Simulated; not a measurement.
Level of theory: DFT PBE, scalar-relativistic, plane waves, PAW. Settings: cutoff 420 eV, Γ-centred meshes spaced at most about 0.3 Å⁻¹, and about 0.25 Å⁻¹ or finer for metals (2π included), Gaussian smearing. No spin polarisation.

Each guess is relaxed in cell and atoms at zero pressure, on a coarse mesh first where it starts far from rest and then on a converged one. The steps can't lower the symmetry of the start, but it can rise. Energies are static (0 K, no zero-point motion).

Two unrelaxed guesses for MgAu:

A.

Space group P6/mmm (No. 191). a = 2.951 Å, b = 2.951 Å, c = 9.637 Å, α = 90.00°, β = 90.00°, γ = 120.00°
```tsv
atom	site	symmetry	x	y	z
Mg	1a	6/mmm	0.0000	0.0000	0.0000
Au	1b	6/mmm	0.0000	0.0000	0.5000
```

B.

Space group P4/mmm (No. 123). a = 3.245 Å, b = 3.245 Å, c = 6.662 Å, α = 90.00°, β = 90.00°, γ = 90.00°
```
atom  site  symmetry       x       y       z
  Mg    1d     4/mmm  0.5000  0.5000  0.5000
  Mg    1c     4/mmm  0.5000  0.5000  0.0000
  Au    2g       4mm  0.0000  0.0000  0.2928
```

Question: Where do they end, and which end is lower?

Answer: B ends lower, by 0.64 eV/atom. A: P6/mmm at 36.3 Å³/atom → P6/mmm at 20.7 Å³/atom; B: P4/mmm at 17.5 Å³/atom → Pm-3m (caesium chloride type) at 18.1 Å³/atom. Counting all near atoms (those within 1.25 times the shortest distance at each site; a plus sign parts nearer from farther groups), the end of A has Mg 8, Au 8 and the end of B has Mg 8+6, Au 8+6. End of A. Conventional cell: a = 2.939 Å, c = 5.541 Å. Mg has 2 Au at 2.77 Å and 6 Mg at 2.94 Å; around Au lie 2 Mg at 2.77 Å and 6 Au at 2.94 Å. End of B. Conventional cell: a = 3.306 Å. Mg is surrounded by 8 Au at 2.86 Å and 6 Mg at 3.31 Å; Au is surrounded by 8 Mg at 2.86 Å and 6 Au at 3.31 Å.

Cells without such a test can be saddle points. Shaken at random and relaxed again, the end of B came back. Spin–orbit coupling, which can matter for Au, is left out.
